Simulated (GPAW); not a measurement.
# Ti (Fm-3m) in GPAW: further runs

Aim: see how the results for Ti move with the level of theory and the settings. Levels: r2SCAN, PBEsol, LDA. Tasks: equation of state, band structure.

All numbers are computed with GPAW 26.7.0; they aren't measurements. Logs are shortened: lines on timing, memory, paths and dates and some standing lists are left out, and cuts for length are marked. The log counts tension as positive stress, the text compression.

## 1. The structure

It takes space group Fm-3m (No. 225, cubic). Conventional cell: a = 4.060 Å, b = 4.060 Å, c = 4.060 Å, α = 90.00°, β = 90.00°, γ = 90.00°. Around Ti (site symmetry m-3m) lie 12 Ti at 2.87 Å.

This isn't the form of Ti at room conditions, which is hcp.

## 2. Equation of state, r2SCAN

The input, run.py:

```python
from ase import Atoms
from ase.eos import EquationOfState
from ase.io import Trajectory
from ase.units import GPa
from gpaw import GPAW, PW

atoms = Atoms(['Ti'],
              cell=[[0.0, 2.03, 2.03],
                    [2.03, 0.0, 2.03],
                    [2.03, 2.03, 0.0]],
              scaled_positions=[[0.0, 0.0, 0.0]],
              pbc=True)

traj = Trajectory('eos.traj', 'w')
volumes, energies = [], []
for x in [0.94, 0.96, 0.98, 1.0, 1.02, 1.04, 1.06]:
    a = atoms.copy()
    a.set_cell(atoms.cell * x**(1 / 3), scale_atoms=True)
    calc = GPAW(mode=PW(600),
                xc='MGGA_X_R2SCAN+MGGA_C_R2SCAN',
                kpts={'size': (11, 11, 11), 'gamma': True},
                occupations={'name': 'fermi-dirac', 'width': 0.05},
                nbands=14,
                convergence={'density': 1e-05, 'energy': 1e-05},
                maxiter=150,
                txt=f'eos-{x:.2f}.txt')
    a.calc = calc
    energies.append(a.get_potential_energy(force_consistent=True))
    volumes.append(a.get_volume())
    p = -a.get_stress()[:3].mean() / GPa
    calc.write(f'eos-{x:.2f}.gpw')
    traj.write(a)
    print(f'{x:.2f} {volumes[-1]:10.4f} A^3 {energies[-1]:14.6f} eV {p:9.3f} GPa', flush=True)

v0, e0, B = EquationOfState(volumes, energies, eos='birchmurnaghan').fit()
print(f'V0 = {v0:.4f} A^3, E0 = {e0:.6f} eV, B0 = {B / GPa:.2f} GPa')
```

Potentials or basis: GPAW PAW data sets (gpaw-data 1.2.1), pw.

Run with:

```
$ OMP_NUM_THREADS=1 python run.py
```

What it wrote:

```text
__  _  _
 | _ |_)|_||  |
 |__||  | ||/\| - 26.7.0

Input parameters:
  mode=PW(ecut=600.0),
  convergence={'density': 1e-05, 'energy': 1e-05},
  kpts=MonkhorstPack(size=(11, 11, 11), gamma=True),
  maxiter=150,
  nbands=14,
  occupations=Occupations(name='fermi-dirac', width=0.05),
  xc=XC(name='MGGA_X_R2SCAN+MGGA_C_R2SCAN')

Diagonalizing LCAO Hamiltonian
Converting LCAO to pw mode

       Ti

Atoms  # Å, Bohr magnetons
|   | symbol |        x |        y |        z |    initial magnetic moments |
|---|--------|----------|----------|----------|-----------------------------|
| 0 |     Ti | 0.000000 | 0.000000 | 0.000000 | ( 0.0000,  0.0000,  0.0000) |

Unit cell  # Å
| periodic |        x |        y |        z |  lengths |    angles |
|----------|----------|----------|----------|----------|-----------|
|      yes | 0.000000 | 1.988560 | 1.988560 | 2.812248 | 60.000000 |
|      yes | 1.988560 | 0.000000 | 1.988560 | 2.812248 | 60.000000 |
|      yes | 1.988560 | 1.988560 | 0.000000 | 2.812248 | 60.000000 |

Number of symmetries: 48
Symmetry operations  # r_c * U_cc + t_c -> r_c
|    | kind |            matrix            |
|----|------|------------------------------|
|  0 |  σ   |  1, 0, 0,  1, 0,-1,  1,-1, 0 |
|  1 |  C2  |  1, 0, 0,  1,-1, 0,  1, 0,-1 |
|  2 |  E   |  1, 0, 0,  0, 1, 0,  0, 0, 1 |
|  3 |  σ   |  1, 0, 0,  0, 0, 1,  0, 1, 0 |
|  4 |  C4  |  1, 0,-1,  1, 0, 0,  1,-1, 0 |
|  5 |  S6  |  1, 0,-1,  1,-1, 0,  1, 0, 0 |
|  6 |  σ   |  1, 0,-1,  0, 1,-1,  0, 0,-1 |
|  7 |  C3  |  1, 0,-1,  0, 0,-1,  0, 1,-1 |
|  8 |  S6  |  1,-1, 0,  1, 0, 0,  1, 0,-1 |
|  9 |  C4  |  1,-1, 0,  1, 0,-1,  1, 0, 0 |
| 10 |  C3  |  1,-1, 0,  0,-1, 1,  0,-1, 0 |
| 11 |  σ   |  1,-1, 0,  0,-1, 0,  0,-1, 1 |
| 12 |  σ   |  0, 1, 0,  1, 0, 0,  0, 0, 1 |
| 13 |  C4  |  0, 1, 0,  0, 1,-1, -1, 1, 0 |
| 14 |  C3  |  0, 1, 0,  0, 0, 1,  1, 0, 0 |
| 15 |  S6  |  0, 1, 0, -1, 1, 0,  0, 1,-1 |
| 16 |  C2  |  0, 1,-1,  1, 0,-1,  0, 0,-1 |
| 17 |  σ   |  0, 1,-1,  0, 1, 0, -1, 1, 0 |
| 18 |  S4  |  0, 1,-1,  0, 0,-1,  1, 0,-1 |
| 19 |  C4  |  0, 1,-1, -1, 1, 0,  0, 1, 0 |
| 20 |  C3  |  0, 0, 1,  1, 0, 0,  0, 1, 0 |
| 21 |  σ   |  0, 0, 1,  0, 1, 0,  1, 0, 0 |
| 22 |  S6  |  0, 0, 1,  0,-1, 1, -1, 0, 1 |
| 23 |  C4  |  0, 0, 1, -1, 0, 1,  0,-1, 1 |
| 24 |  S4  |  0, 0,-1,  1, 0,-1,  0, 1,-1 |
| 25 |  C3  |  0, 0,-1,  0, 1,-1,  1, 0,-1 |
| 26 |  C2  |  0, 0,-1,  0,-1, 0, -1, 0, 0 |
| 27 |  S6  |  0, 0,-1, -1, 0, 0,  0,-1, 0 |
| 28 |  S4  |  0,-1, 1,  1,-1, 0,  0,-1, 0 |
| 29 |  C4  |  0,-1, 1,  0, 0, 1, -1, 0, 1 |
| 30 |  C2  |  0,-1, 1,  0,-1, 0,  1,-1, 0 |
| 31 |  σ   |  0,-1, 1, -1, 0, 1,  0, 0, 1 |
| 32 |  C3  |  0,-1, 0,  1,-1, 0,  0,-1, 1 |
| 33 |  S6  |  0,-1, 0,  0, 0,-1, -1, 0, 0 |
| 34 |  S4  |  0,-1, 0,  0,-1, 1,  1,-1, 0 |
| 35 |  C2  |  0,-1, 0, -1, 0, 0,  0, 0,-1 |
| 36 |  C2  | -1, 1, 0,  0, 1, 0,  0, 1,-1 |
| 37 |  S6  | -1, 1, 0,  0, 1,-1,  0, 1, 0 |
| 38 |  S4  | -1, 1, 0, -1, 0, 1, -1, 0, 0 |
| 39 |  C3  | -1, 1, 0, -1, 0, 0, -1, 0, 1 |
| 40 |  S6  | -1, 0, 1,  0, 0, 1,  0,-1, 1 |
| 41 |  C2  | -1, 0, 1,  0,-1, 1,  0, 0, 1 |
| 42 |  C3  | -1, 0, 1, -1, 1, 0, -1, 0, 0 |
| 43 |  S4  | -1, 0, 1, -1, 0, 0, -1, 1, 0 |
| 44 |  C2  | -1, 0, 0,  0, 0,-1,  0,-1, 0 |
| 45 |  i   | -1, 0, 0,  0,-1, 0,  0, 0,-1 |
| 46 |  σ   | -1, 0, 0, -1, 1, 0, -1, 0, 1 |
| 47 |  C2  | -1, 0, 0, -1, 0, 1, -1, 1, 0 |

BZ-sampling:
  Number of BZ points: 1331
  Number of IBZ points: 56

  Monkhorst-Pack size: [11, 11, 11]
  Monkhorst-Pack shift: [0, 0, 0]

K-points  # in reciprocal-cell coordinates
|     |                                coordinates |     weight |
|-----|--------------------------------------------|------------|
|   0 | (  0.00000000,   0.00000000,   0.00000000) | 0.00075131 |
|   1 | (  0.09090909,   0.09090909,   0.00000000) | 0.00450789 |
|   2 | (  0.09090909,   0.09090909,   0.09090909) | 0.00601052 |
|   3 | (  0.18181818,   0.09090909,   0.09090909) | 0.00901578 |
|   4 | (  0.18181818,   0.18181818,   0.00000000) | 0.00450789 |
|   5 | (  0.18181818,   0.18181818,   0.09090909) | 0.01803156 |
|   6 | (  0.18181818,   0.18181818,   0.18181818) | 0.00601052 |
|   7 | (  0.27272727,   0.18181818,   0.09090909) | 0.01803156 |
|   8 | (  0.27272727,   0.18181818,   0.18181818) | 0.01803156 |
|   9 | (  0.27272727,   0.27272727,   0.00000000) | 0.00450789 |
| ... |                                            |            |
|  55 | (  0.45454545,   0.45454545,   0.45454545) | 0.00601052 |

Plane wave coefficients: 534
Cutoff: 600.0 eV

Spin-components: 1 (collinear spins)
Bands:           14
Projectors:      6
Spin-degeneracy: 2
Datatype:        complex128

Parallelization:
  kpt:    1
  domain: 1
  band:   1

Density:
  Valence electrons: 12.0
  Components: 1
  Grid points: [16 16 16]
  Charge: 0.0  # |e|

Potential:
  Grid points: [16 16 16]

species:
  Ti:
    name:    Titanium
    Z:       22.0
    valence: 12
    core:    10
    charge:  0.0  # [|e|]
    compensation charges:
      type: gauss
      rc: 0.38  # [Å]
      lmax: 2
    cutoffs:
      filter: 2.23  # [Å]
      core: 1.02  # [Å]
    projectors
    | kind |    occ | energy [eV] | rcut [Å] |
    |------|--------|-------------|----------|
    |   3s |  2.000 |     -62.623 |    1.270 |
    |   4s |  2.000 |      -4.466 |    1.270 |
    |   3p |  6.000 |     -38.862 |    1.058 |
    |   4p |  0.000 |      -1.466 |    1.058 |
    |   3d |  2.000 |      -4.258 |    1.058 |
    |    d |        |      22.953 |    1.058 |

    Using partial waves for Ti as LCAO basis

Reference energy: -23224.014282  # eV

eigensolver:
  PPCG
  Converge bands: occupied
  niter=2

density mixing:
  MSR1-Mixer
  Pratt-step length: 0.05
  Maximum mixing coefficient: 0.75
  Old densities: 10
  SVD Regularization: 0.005
  Good broyden scale: 1.0
  Trust region scale: 1.0
  Backstep threshold: 4.0
  History deletion threshold: 6.0
  Fourier metric: weight=20.0, sigma=0.015

occupation numbers:
  Fermi-Dirac:
    width: 0.0500  # eV

poisson solver:
  ecut: 4800.0  # eV

xc functional:
  name: MGGA_X_R2SCAN+MGGA_C_R2SCAN with 2 nearest neighbor stencil

convergence criteria:
- Maximum integral of absolute [dens]ity change: 1e-05 electrons / valence electron
- Maximum [total energy] change in last 3 cyles: 1e-05 eV / valence electron
- Maximum integral of absolute [eigenst]ate change: 4e-08 eV^2 / valence electron
maximum number of iterations: 150

SCF iterations
|iter     | |      energy | eigst |  dens |
|---------|-|-------------|-------|-------|
|iter:   1| |  -15.257088 | +0.09 |       |
|iter:   2| |  -11.399703 | -1.86 | -1.24 |
|iter:   3| |  -11.234330 | -1.72 | -1.27 |
|iter:   4| |  -11.243270 | -3.24 | -2.00 |
|iter:   5| |  -11.246185 | -3.67 | -2.23 |
|iter:   6| |  -11.246218 | -5.50 | -3.21 |
|iter:   7| |  -11.246235c| -5.87 | -3.60 |
|iter:   8| |  -11.246235c| -7.90c| -4.52 |
|iter:   9| |  -11.246235c| -8.16c| -5.15c|

Converged in 9 steps
Energy contributions relative to reference atoms: (reference = -23224.014282)

Energy contributions:
  Kinetic:           8.665809
  Coulomb:          -7.310502
  Zero:             -0.155426
  External:          0.000000
  Xc:              -12.440962
  Entropy:          -0.010309
  Spinorbit:         0.000000
  ----------------------------
  Free energy:     -11.251389
  Extrapolated:    -11.246235

dipole moment: (-12.663544, -12.663544, -12.663544)  # |e|*Ang

Fermi level: 9.548
Eigenvalues  # (at kpt = [0.000, 0.000, 0.000])
| band index |      eig [eV] | occ [0-2] |
|------------|---------------|-----------|
|          0 |       -49.310 |     2.000 |
|          1 |       -23.985 |     2.000 |
|          2 |       -23.985 |     2.000 |
|          3 |       -23.985 |     2.000 |
|          4 |         2.874 |     2.000 |
|          5 |        10.628 |     0.000 |
|          6 |        10.628 |     0.000 |
|          7 |        10.628 |     0.000 |
|          8 |        12.673 |     0.000 |
|          9 |        12.673 |     0.000 |
|         10 |        25.936 |     0.000 |
|         11 |        31.389 |     0.000 |
|         12 |        31.389 |     0.000 |
|         13 |        31.389 |     0.000 |

No gap
No difference between direct/indirect transitions

Stress tensor  # eV/Ang^3
|         x |         y |         z |
|-----------|-----------|-----------|
| -0.077419 | -0.000000 |  0.000000 |
| -0.000000 | -0.077419 |  0.000000 |
|  0.000000 |  0.000000 | -0.077419 |

# Writing to eos-0.94.gpw (mode='')
```

It took 4 min on 1 thread of Arm Neoverse V1, shared host; peak memory 0.63 GiB.

Results:

| Item | Value |
| --- | --- |
| Equilibrium volume | 17.42 Å³/atom (rough: see the caveat) |
| Bulk modulus | 112 GPa (rough) |

Energy against volume, from the lowest point:
```csv
volume (Å³/atom),energy (meV/atom)
15.727,66.30
16.062,41.72
16.396,22.76
16.731,9.98
17.065,2.58
17.400,0.00
17.735,1.79
```

Caveat: the PAW data sets were made with another functional, which shifts forces and pressure a little.

## 3. Band structure, PBEsol

The input, run.py:

```python
from ase import Atoms
from ase.dft.bandgap import bandgap
from ase.io import write
from ase.units import GPa
from gpaw import GPAW, PW, setup_paths

setup_paths.insert(0, '.')

atoms = Atoms(['Ti'],
              cell=[[0.0, 2.03, 2.03],
                    [2.03, 0.0, 2.03],
                    [2.03, 2.03, 0.0]],
              scaled_positions=[[0.0, 0.0, 0.0]],
              pbc=True)

calc = GPAW(mode=PW(600),
            xc='PBEsol',
            kpts={'size': (11, 11, 11), 'gamma': True},
            occupations={'name': 'fermi-dirac', 'width': 0.05},
            nbands=14,
            convergence={'density': 1e-05, 'energy': 1e-05},
            maxiter=150,
            txt='gpaw.txt')
atoms.calc = calc
energy = atoms.get_potential_energy()
forces = atoms.get_forces()
stress = atoms.get_stress()
calc.write('gs.gpw')
write('result.traj', atoms)
print(f'Energy: {energy:.6f} eV')
print('Forces (eV/A):')
print(forces.round(4))
print('Stress (GPa):', (stress / GPa).round(3))
print('Fermi level:', round(calc.get_fermi_level(), 4), 'eV')
print(f'Gap: {bandgap(calc)[0]:.4f} eV, direct: {bandgap(calc, direct=True)[0]:.4f} eV')

path = atoms.cell.bandpath('GXWKGLUWLK,UX', npoints=80, eps=1e-4)
bs_calc = calc.fixed_density(kpts=path, symmetry='off', nbands=21,
                             convergence={'bands': 'CBM+6.0', 'eigenstates': 1e-6}, txt='bands.txt')
bs = bs_calc.band_structure()
bs.write('bs.json')
print(f'Gap on the path: {bandgap(bs_calc)[0]:.4f} eV')
```

Potentials or basis: PAW data sets generated in the run's folder for this functional, pw.

Run with:

```
$ gpaw-setup -f PBEsol Ti
$ OMP_NUM_THREADS=1 python run.py
```

Wall time 48 s (1 thread of AMD EPYC, shared host); peak memory 0.17 GiB.

It converged, with:

- Free energy: -7.1270 eV
- Pressure: -0.9 GPa
- Band gap along the path: none (metal or under the smearing width)

Levels at the corners of the path, in eV from the Fermi level:
| point | band 4 | band 5 | band 6 | band 7 | band 8 | band 9 |
| --- | --- | --- | --- | --- | --- | --- |
| Γ | -32.30 | -6.15 | 0.91 | 0.91 | 0.91 | 2.63 |
| X | -32.57 | -2.71 | -1.81 | 2.99 | 3.76 | 4.09 |
| W | -32.58 | -1.61 | -0.39 | -0.39 | 2.22 | 4.09 |
| K | -32.51 | -1.82 | -1.27 | 0.73 | 2.71 | 3.64 |
| Γ | -32.30 | -6.15 | 0.91 | 0.91 | 0.91 | 2.63 |
| L | -32.40 | -2.67 | 0.72 | 0.78 | 0.78 | 3.78 |
| U | -32.51 | -1.82 | -1.27 | 0.73 | 2.71 | 3.64 |
| W | -32.58 | -1.61 | -0.39 | -0.39 | 2.22 | 4.09 |
| L | -32.40 | -2.67 | 0.72 | 0.78 | 0.78 | 3.78 |
| K | -32.51 | -1.82 | -1.27 | 0.73 | 2.71 | 3.64 |
| U | -32.51 | -1.82 | -1.27 | 0.73 | 2.71 | 3.64 |
| X | -32.57 | -2.71 | -1.81 | 2.99 | 3.76 | 4.09 |

[end of part 1 of 2]
